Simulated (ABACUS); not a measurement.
The system is YAs.

```xyz
2
Lattice="0.0000 2.9050 2.9050 2.9050 0.0000 2.9050 2.9050 2.9050 0.0000" Properties=species:S:1:pos:R:3 pbc="T T T"
Y     2.9050    2.9050    2.9050
As    0.0000    0.0000    0.0000
```

| Quantity | Value |
| --- | --- |
| Program | ABACUS 3.10.1 |
| Task | single point |
| Functional | PBE |
| Potentials or basis | PseudoDojo NC SR 0.4.1 PBE standard |
| Cutoff | 1143 eV |
| Density cutoff | 4572 eV |
| Basis | plane waves |
| k mesh | 8 × 8 × 8 |
| Occupations | fermi-dirac, width 0.05 eV |
| Spin | no spin polarisation |

On this cell: pressure 0.6 GPa; largest force zero by symmetry; band gap on the k mesh none (metal or under the smearing width).

The same run follows on a disturbed copy (atoms moved at random, drawn with an rms of 0.05 Å):

```xyz
2
Lattice="0.0000 2.9050 2.9050 2.9050 0.0000 2.9050 2.9050 2.9050 0.0000" Properties=species:S:1:pos:R:3 pbc="T T T"
Y     2.9197    2.9302    2.9220
As    0.0013    0.0209    0.0325
```

Problem. What changes?

Solution. The energy (extrapolated to zero smearing) moves by +0.6 meV/atom; pressure 0.6 GPa; largest force 0.101 eV/Å; band gap on the k mesh none (metal or under the smearing width).

Forces in eV/Å, atoms in the order of the input:
```
Y   -0.065 -0.021  0.075
As   0.065  0.021 -0.075
```

Time and hardware: of two timed runs behind this (PBE single point; inputs of 2 atoms), the shorter took 11 s of wall time and the longer 78 s, on 4 MPI ranks of Intel Xeon Platinum 8375C (Ice Lake). Launch command: `OMP_NUM_THREADS=1 mpirun -np 4 abacus > log`. The hosts were shared with other jobs, which can slow a run.
